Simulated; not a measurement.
# Cr (Im-3m): settings compared

Aim: see how the results for Cr move with the level of theory and the settings. Levels: revPBE+D3(BJ), PBE. Tasks: relaxation of cell and atoms, single point.

All numbers are computed with an electronic-structure code; they aren't measurements. Logs are shortened: lines on timing, memory, paths and dates and some standing lists are left out, and cuts for length are marked.

## Step 1: The crystal as given

The structure is cubic, space group Im-3m (No. 229). The conventional cell has a = 2.969 Å, b = 2.969 Å, c = 2.969 Å, α = 90.00°, β = 90.00°, γ = 90.00°. Around Cr (site symmetry m-3m) lie 8 Cr at 2.57 Å.

## Step 2: Relaxation of cell and atoms, revPBE+D3(BJ), collinear spin, ferromagnetic start

Contents of input.yaml:

```yaml
crystal:
  lattice:
    - [-1.4844496776, 1.4844496776, 1.4844496776]
    - [1.4844496776, -1.4844496776, 1.4844496776]
    - [1.4844496776, 1.4844496776, -1.4844496776]
  atoms:
    - { symbol: Cr, position: [0.0, 0.0, 0.0], spin: 3.0 }
kpoints:
  mp_grid: { grid: [12, 12, 12] }
scf:
  occupations: { method: fermi_dirac, width: 0.05 }
hamiltonian:
  xc: revpbe
  dispersion: d3bj
  pseudopotentials: { kind: all_electron, lapw: { basis_error: 0.001 } }
magnetization:
  spin_polarized: true
output:
  forces: true
  stress: true
relax:
  f_tol: 0.02
  max_steps: 60
  cell: {}
```

Potentials or basis: all-electron LAPW, scalar-relativistic.

Started as:

```bash
$ dft run input.yaml --threads 2 --pin off --max-ram 6144MiB --backend cpu --events-out ev --progress --plain --runs-dir out
```

What it wrote:

```text
Warning: RAYON_NUM_THREADS=2 ignored (pool sized by the plan → 2); use --threads N
The last accepted step is kept in <dir> (removed where the run ends without a failure and the disk answers)
LAPW: plane waves up to 8.846 Å⁻¹, error target 1.0e-3 eV per atom; small_component_spin mean_spin; Cr in spheres of 1.247 Å, 14 of its electrons in bands, Dirac shells [] (how accurate: hamiltonian.pseudopotentials.lapw.basis_error, Limitations)
Engine: dft, x86_64-unknown-linux-gnu
Pseudopotentials: kind: all_electron
Pseudopotential: Cr, LAPW, valence charge 14, lapw/all_electron/scalar/gaussian/Cr, Koelling and Harmon's equation, gaussian nucleus
Functional definition: revPBE
  parameter kappa = 1.245
  parameter beta = 0.06672455060314922
  exchange = pbe_x(kappa = kappa, mu = beta*pi^2/3)
  correlation = pbe_c(beta = beta)
Crystal: 1 atoms, lattice volume = 13.084 Å³
Basis set: ecut = 298.14651607013695 eV, 141 PW (Γ), exchange–correlation at level 2
Bands: 13, of which v1, the nominal top of the filled ones, is band 7 counted from 1 (6 counted from 0)
Symmetry: 48 space group operations
Space group: Im-3m (ITA 229), of the structure as read, at distance tolerance 2.4e-5 Å
Magnetic group: BNS 229.140 (UNI 1642), of the structure as read, at distance tolerance 2.4e-5 Å
k-points: 72 of 1728
Non-local potential: Cr, projectors of the file, none
Initial density: superposition of atomic densities (chi_scale 0.1, normalization cell)
Starting moments: Σ|m| = 3 μB on 1 of 1 site
Initial wavefunctions: plane waves of lowest kinetic energy (no species holds an atomic orbital)
Functional: x = revpbe(κ = 1.245, μ = 0.2195149727645171), c = pbe(β = 0.06672455060314922)
iter 1 solved again at ethr=1.54e-3 eV; its pass at ethr=1.00e-1 eV (dr2=2.15e-1 eV) is discarded
SCF iter   1: F=—  HF=-28597.851754 eV  |F-HF|=—  |Δ(HF+E_count)|=         —  Δρ=5.29e-2 (↑5.29e-2 ↓3.66e-2)  dr2=2.16e-1  dr2_m=1.67e-1  M=2.098 μB ∫|m|=2.098 μB  β_m=0.30  ethr=1.54e-3  ⟨swp⟩=2.1  Hψ=12273  notcnv=0
Mixer restart at iter 1: flushing history
preconditioner: auto → none  [metal: Δε(μ)=0.006 eV  Ē_g=11.316 eV  σ=0.050 eV  W_gap=0.03  n_scr=0 (ndim 8)  ℏωp=25.1 eV  f_vac=0.000  D(μ)=2.13/eV (n_scr^D=42)]
SCF iter   2: F=—  HF=-28600.039791 eV  |F-HF|=—  |Δ(HF+E_count)|=         —  Δρ=1.20e-1 (↑1.20e-1 ↓1.10e-1)  dr2=3.05e-2  dr2_m=1.57e0  M=0.137 μB ∫|m|=0.142 μB  β_m=1.00  ethr=1.54e-3  ⟨swp⟩=2.1  Hψ=5632  notcnv=0
Mixer restart at iter 2: flushing history
SCF iter   3: F=—  HF=-28599.658351 eV  |F-HF|=—  |Δ(HF+E_count)|=   3.81e-1  Δρ=6.79e-3 (↑6.79e-3 ↓6.35e-3)  dr2=8.06e-3  dr2_m=2.16e-3  M=0.027 μB ∫|m|=0.034 μB  β_m=0.30  ethr=3.57e-4  ⟨swp⟩=3.0  Hψ=6393  notcnv=0
SCF iter   4: F=—  HF=-28599.692828 eV  |F-HF|=—  |Δ(HF+E_count)|=         —  Δρ=4.73e-3 (↑4.73e-3 ↓4.54e-3)  dr2=3.65e-3  dr2_m=1.21e-3  M=0.021 μB ∫|m|=0.028 μB  β_m=0.60  ethr=5.76e-5  ⟨swp⟩=2.1  Hψ=5046  notcnv=0
the basis was enlarged: its passes take 678.1 KiB over the memory plan, 2 of 2 planned eigensolver slots
iter 5 solved again at ethr=1.92e-6 eV; its pass at ethr=2.61e-5 eV (dr2=2.69e-4 eV) is discarded
[... 54 lines left out ...]
iter 1 solved again at ethr=1.60e-12 eV; its pass at ethr=1.00e-1 eV (dr2=2.24e-10 eV) is discarded
SCF iter   1: F=—  HF=-28599.964703 eV  |F-HF|=—  |Δ(HF+E_count)|=         —  Δρ=9.59e-7 (↑9.59e-7 ↓9.59e-7)  dr2=2.24e-10  dr2_m=2.04e-18  M=-0.000 μB ∫|m|=0.000 μB  β_m=0.65  ethr=1.60e-12  ⟨swp⟩=5.0  Hψ=10812  notcnv=0
preconditioner: auto → none  [insulator: Δε(μ)=0.176 eV  Ē_g=12.165 eV  σ=0.050 eV  W_gap=0.70  n_scr=0 (ndim 8)  ℏωp=27.3 eV  f_vac=0.000  D(μ)=0.37/eV (n_scr^D=0)  ε∞_Penn≈6.0]
SCF iter   2: F=—  HF=-28599.964703 eV  |F-HF|=—  |Δ(HF+E_count)|=   8.86e-9  Δρ=3.87e-7 (↑3.87e-7 ↓3.87e-7)  dr2=3.69e-11  dr2_m=4.76e-19  M=-0.000 μB ∫|m|=0.000 μB  β_m=0.53  ethr=1.60e-12  ⟨swp⟩=3.0  Hψ=5202  notcnv=0
SCF iter   3: F=-28599.964703 eV  HF=-28599.964703 eV  |F-HF|=1.10e-9  |Δ(HF+E_count)|=   3.24e-9  Δρ=9.54e-7 (↑9.54e-7 ↓9.54e-7)  dr2=2.24e-10  dr2_m=1.06e-19  M=-0.000 μB ∫|m|=0.000 μB  ethr=1.00e-12  ⟨swp⟩=3.0  Hψ=5105  notcnv=0
the starting moments were not kept: the SCF closed with an absolute magnetisation of 4.2e-10 μB, where they sum to 3 μB in size (1 site). That is at most 0.1 of that sum. Measured as dr2_m measures the in/out step, that magnetisation stands 2.1e-20 eV from none, at or under the dr2_threshold of 1.0e-7 eV: it is no larger than a step whose dr2_m would equal this threshold.
SCF 5 converged in 3 iterations: F = -28599.964703 eV  dr2 = 2.24e-10
relax step   5: F+E_penalty+E_count = -28599.96470274 eV  Δ(F+E_penalty+E_count) = -2.263e-7 eV  max|allowed force component| = 0.000e0 eV/Å  Δτ_max = 0.0000 Å  P = -0.038 GPa  Ω = 11.085 Å³  stress off target by 3.83e-2 GPa  SCF on the basis re-selected at this cell (its energy is not comparable with the rows above)  (3 SCF iters)
basis re-selected at this cell: Δ(F+E_penalty+E_count) = -2.263e-7 eV, ΔP = -0.001 GPa vs the last step (what re-selecting the basis moved, after the strain that the cell walked since its last selection, with what the two solves' SCF thresholds leave and, on support functions, any second-order correction that the steps lacked; it is no measure of the basis error at this ecutwfc). This SCF's stress stands 3.83e-2 GPa from its target on what of the cell is left free (relax.cell.stress_tol is 5.00e-2 GPa) and its largest allowed force component is 0.00e0 eV/Å (relax.f_tol is 2.00e-2 eV/Å): within both
SCF converged after 3 iterations
Magnetization: -0.0000 μB (7.0000 up, 7.0000 down)
Absolute magnetization: 0.0000 μB (∫|ρ↑−ρ↓|)
Spin contamination: 0.0000 ħ² per cell (⟨S²⟩ above its minimum at these occupations)
Per-site moments (μB) at R_I (Å): [(5.2812865192208847e-11, 1.1799516864538018)]
Free energy (F): -28599.964703 eV
Harris-Foulkes:  -28599.964703 eV  (|F-HF|=1.10e-9)
Internal energy: -28599.961188 eV  (E = F + TS)
E sigma→0 (E₀):  -28599.962946 eV
Entropy (-TS):   -0.003514 eV (-3.514 meV/atom)
Fermi energy:    21.023885 eV
--- Per-component energies (eV) ---
  E_band       = -123.217007
  E_kinetic    = 28935.158447
  E_xc         = -1331.919201
  E_electrostatic = -56202.212354  (all electrons and nuclei)
  E_disp       = -0.988080  (pairwise vdW)
  E_smearing   = -0.003514  (= −TS)
  E_closure    = 0.000000  (closes the sum)
  E_atoms      = -28589.864033  (free atoms, spherical and without spin; not in F)
  Σ components = -28599.964703   (vs F -28599.964703, Δ=0.00e0)
  Basis errors (estimates in eV, not in F): energy 2.7e-4 per atom: plane waves 2.3e-4 (1.3e-4 summed), levels above the bands 8.3e-117, relativity 7.2e-9, radial functions 3.4e-5, core shells 3.8e-7; eigenvalues (radial functions only) 1.4e-6; not estimated: angular momenta, meshes, grids; target (lapw.basis_error) 1.0e-3; muffin-tin radii Cr 1.180 Å
--- Forces (eV/Å), atoms counted from 1 ---
  atom   1  Cr    -0.00000000     0.00000000     0.00000000
  max |Σ_I F_I| component: 1.51e-30 eV/Å
--- Stress (GPa, compression-positive) ---
       -0.038306       0.000000      -0.000000
        0.000000      -0.038306       0.000000
       -0.000000       0.000000      -0.038306
  P = ⅓ Tr σ = -0.0383 GPa (-0.383 kbar)
--- Relaxed structure (4 steps of the walk, 4 accepted, 1 SCFs on fresh bases) ---
  F+E_penalty+E_count = -28599.96470274 eV   max|allowed force component| = 0.000e0 eV/Å   (the final SCF, on the basis selected at the relaxed cell)
  cell:  # Å, volume = 11.0853 Å³
    - [-1.4046297607344462, 1.4046297607344462, 1.404629760734446]
    - [1.4046297607344462, -1.4046297607344462, 1.404629760734446]
    - [1.4046297607344462, 1.4046297607344462, -1.404629760734446]
  atoms:
    - { symbol: Cr, position: [0.0, 0.0, 0.0] }
```

Run time: 16 s. Hardware: 2 threads of AMD EPYC 7R43 (Zen 3), shared host; peak memory 0.37 GiB.

What came out:

| Property | Result |
| --- | --- |
| Free energy | -28599.9647 eV |
| Relaxed volume | 11.09 Å³/atom |
| Relaxed cell | a = 2.433 Å, b = 2.433 Å, c = 2.433 Å, α = 109.47°, β = 109.47°, γ = 109.47° |
| Space group after relaxing (to 0.05 Å) | Im-3m (No. 229) |
| Energy gained by relaxing | 234.6 meV/atom |
| Ionic steps | 5 |
| Pressure after relaxing | 0.0 GPa |
| Net moment | 0.00 μB per cell |
| Absolute moment | 0.00 μB per cell |

The path:
```
step  energy change (eV)  largest force (eV/Å)  volume (Å³)
   1              0.0000                0.0000        13.08
   2             -0.2322                0.0000        11.26
   3             -0.2344                0.0000        11.03
   4             -0.2346                0.0000        11.09
   5             -0.2346                0.0000        11.09
```

Final structure:
```cif
data_structure
_symmetry_space_group_name_H-M 'P 1'
_symmetry_Int_Tables_number 1
_cell_length_a 2.4329
_cell_length_b 2.4329
_cell_length_c 2.4329
_cell_angle_alpha 109.471
_cell_angle_beta 109.471
_cell_angle_gamma 109.471
_cell_volume 11.09
loop_
_atom_site_label
_atom_site_type_symbol
_atom_site_fract_x
_atom_site_fract_y
_atom_site_fract_z
_atom_site_occupancy
Cr1 Cr 0.00000 0.00000 0.00000 1
```

Caveat: the volume moved by over 15 %; the starting moments collapsed, and a magnetic state may lie lower; the starting moments weren't kept.

## Step 3: Single point, PBE, collinear spin, ferromagnetic start

Edit input.yaml of step 2 so:

```diff
@@ -10,6 +10,5 @@
 scf:
-  occupations: { method: fermi_dirac, width: 0.05 }
+  occupations: { method: gaussian, width: 0.011 }
 hamiltonian:
-  xc: revpbe
-  dispersion: d3bj
+  xc: pbe
   pseudopotentials: { kind: all_electron, lapw: { basis_error: 0.001 } }
@@ -20,5 +19,2 @@
   stress: true
-relax:
-  f_tol: 0.02
-  max_steps: 60
-  cell: {}
+  eigenvalues: true
```

Potentials or basis: all-electron LAPW, scalar-relativistic.

Started as:

```bash
$ dft run input.yaml --threads 2 --pin off --max-ram 6144MiB --backend cpu --events-out ev --progress --plain --runs-dir out
```

Wall time 4.8 s (2 threads of Intel Xeon 6975P-C (Granite Rapids), shared host); peak memory 0.37 GiB.

Results (log left out):

```
Free energy            : -28595.6597 eV
Pressure               : -25.0 GPa
Band gap on the k mesh : none (metal or under the smearing width)
Net moment             : 0.00 μB per cell
Absolute moment        : 0.00 μB per cell
```

Levels at points of the mesh, in eV from the Fermi level:
Spin up:
```
              k point  band 4  band 5  band 6  band 7  band 8  band 9  band 10  band 11
   (0.00, 0.00, 0.00)  -42.76   -7.40   -0.71   -0.71   -0.71    1.05     1.05    21.32
  (0.00, 0.00, -0.50)  -42.76   -3.83   -2.02    0.85    1.03    1.32     2.45     8.55
(-0.50, -0.50, -0.50)  -43.19   -3.57   -3.57    2.13    2.13    2.13     9.53     9.53
```
Spin down:
```
              k point  band 5  band 6  band 7  band 8  band 9  band 10
   (0.00, 0.00, 0.00)   -7.40   -0.71   -0.71   -0.71    1.05     1.05
  (0.00, 0.00, -0.50)   -3.83   -2.02    0.85    1.03    1.32     2.45
(-0.50, -0.50, -0.50)   -3.57   -3.57    2.13    2.13    2.13     9.53
```

Caveat: the starting moments collapsed, and a magnetic state may lie lower; so large a pressure means that the cell lies far from this level's equilibrium, or that cutoff or potentials fall short; the starting moments weren't kept.

## Step 4: Single point, PBE, collinear spin, ferromagnetic start

Edit input.yaml of step 3 so:

```diff
@@ -10,3 +10,3 @@
 scf:
-  occupations: { method: gaussian, width: 0.011 }
+  occupations: { method: gaussian, width: 0.017 }
 hamiltonian:
```

Potentials or basis: all-electron LAPW, scalar-relativistic.

Started as:

```bash
$ dft run input.yaml --threads 2 --pin off --max-ram 6144MiB --backend cpu --events-out ev --progress --plain --runs-dir out
```

What it wrote:

```text
Warning: RAYON_NUM_THREADS=2 ignored (pool sized by the plan → 2); use --threads N
LAPW: plane waves up to 8.594 Å⁻¹, error target 1.0e-3 eV per atom; small_component_spin mean_spin; Cr in spheres of 1.286 Å, 14 of its electrons in bands, Dirac shells [] (how accurate: hamiltonian.pseudopotentials.lapw.basis_error, Limitations)
Engine: dft, x86_64-unknown-linux-gnu
Pseudopotentials: kind: all_electron
Pseudopotential: Cr, LAPW, valence charge 14, lapw/all_electron/scalar/gaussian/Cr, Koelling and Harmon's equation, gaussian nucleus
Functional definition: PBE
  parameter kappa = 0.804
  parameter beta = 0.06672455060314922
  exchange = pbe_x(kappa = kappa, mu = beta*pi^2/3)
  correlation = pbe_c(beta = beta)
Crystal: 1 atoms, lattice volume = 13.084 Å³
Basis set: ecut = 281.39178909999066 eV, 141 PW (Γ), exchange–correlation at level 2
[... 42 lines left out ...]
  E_xc         = -1326.491411
  E_electrostatic = -56191.832500  (all electrons and nuclei)
  E_smearing   = -0.000140  (= −TS)
  E_closure    = 0.000000  (closes the sum)
  E_atoms      = -28586.243230  (free atoms, spherical and without spin; not in F)
  Σ components = -28595.659767   (vs F -28595.659767, Δ=0.00e0)
  Basis errors (estimates in eV, not in F): energy 2.3e-4 per atom: plane waves 1.8e-4 (9.4e-5 summed), levels above the bands 0.0e0, relativity 9.6e-9, radial functions 5.1e-5, core shells 2.9e-8; eigenvalues (radial functions only) 1.9e-6; not estimated: angular momenta, meshes, grids; target (lapw.basis_error) 1.0e-3; muffin-tin radii Cr 1.286 Å
--- Forces (eV/Å), atoms counted from 1 ---
  atom   1  Cr    -0.00000000     0.00000000     0.00000000
  max |Σ_I F_I| component: 9.86e-31 eV/Å
--- Stress (GPa, compression-positive) ---
      -25.020808      -0.000000       0.000000
       -0.000000     -25.020808       0.000000
        0.000000       0.000000     -25.020808
  P = ⅓ Tr σ = -25.0208 GPa (-250.208 kbar)
--- Band table (eV; the first three rows and the last of 144) ---
  k-point 0 ↑: bands = ["-54.5986", "-25.5408", "-25.5408", "-25.5408", "9.8169", "16.5074", "16.5074", "16.5074", "18.2698", "18.2698", "38.5364", "38.5364", "38.5364"]
  k-point 1 ↑: bands = ["-54.5902", "-25.5835", "-25.5544", "-25.5409", "10.0889", "16.4102", "16.4887", "16.6815", "18.1678", "18.2772", "37.6376", "38.3630", "38.6362"]
  k-point 2 ↑: bands = ["-54.5672", "-25.6993", "-25.5914", "-25.5413", "10.8600", "16.1527", "16.3822", "17.1776", "18.0003", "18.3045", "35.4142", "37.5048", "38.8766"]
  k-point 71 ↓: bands = ["-54.3823", "-25.9744", "-25.9744", "-25.9744", "13.6445", "13.6445", "19.3453", "19.3453", "19.3453", "26.7528", "26.7528", "26.7528", "32.8882"]
```

Run time: 5 s. Hardware: 2 threads of Intel Xeon 6975P-C (Granite Rapids), shared host; peak memory 0.37 GiB.

What came out:

```yaml
Free_energy: -28595.6598 eV
Pressure: -25.0 GPa
Band_gap_on_the_k_mesh: none (metal or under the smearing width)
Net_moment: 0.00 μB per cell
Absolute_moment: 0.00 μB per cell
```

Caveat: the starting moments collapsed, and a magnetic state may lie lower; so large a pressure means that the cell lies far from this level's equilibrium, or that cutoff or potentials fall short; the starting moments weren't kept.

[end of part 1 of 2]
